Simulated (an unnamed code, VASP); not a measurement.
**One calculation of Cr, two programs**

```
CELL_PARAMETERS angstrom
-1.41460 1.41460 1.41460
1.41460 -1.41460 1.41460
1.41460 1.41460 -1.41460
ATOMIC_POSITIONS crystal
Cr 0.00000 0.00000 0.00000
```

Alike in both runs: functional r2SCAN; k mesh 20 × 20 × 20; occupations gaussian, width 0.1 eV; no spin polarisation.

The unnamed code relaxed the structure, and its values are those at the end. VASP's run is a single point on that final structure, the one shown.

```csv
,VASP,unnamed code
version,VASP 6.6.1,unnamed code
potentials or method,"VASP PAW PBE potentials, release 64 (Cr_pv)","scalar-relativistic, plane waves, PAW"
plane-wave cutoff (eV),520,500
valence electrons in the cell,12,14
```

The unnamed code gave:

* gap on the k mesh at the Fermi level (eV): none
* pressure (GPa): 0.0

Question: What did VASP give for the same quantities?

Answer: gap on the k mesh at the Fermi level (eV): none; pressure (GPa): 0.6.

A gap of «none» marks a metal or a gap that the smearing closes. The two sets of potentials don't hold the same shells in valence.

Caveats: the PAW data sets were made with another functional, which shifts forces and pressure a little (VASP); the run has no spin polarisation. Spin polarisation is off, so any magnetic state and its effect on volume and gap are missing.

Time and hardware:

|  | unnamed code | VASP |
| --- | --- | --- |
| wall time | 3.1 s | not given |
| run on | 2 threads | 1 core |
| processor | AMD EPYC 9R45 (Zen 5) | Intel Xeon 6975P-C (Granite Rapids) |
| launch command | `dft run input.yaml --threads 2 --pin off --max-ram 5120MiB --backend cpu --events-out ev --progress --plain --runs-dir out` | `mpirun -np 1 vasp_std > vasp.out` |

Each time is that of a single run on a shared host, so it is rough. The unnamed code's time covers its whole relaxation, of 4 steps. The unnamed code was a development build.
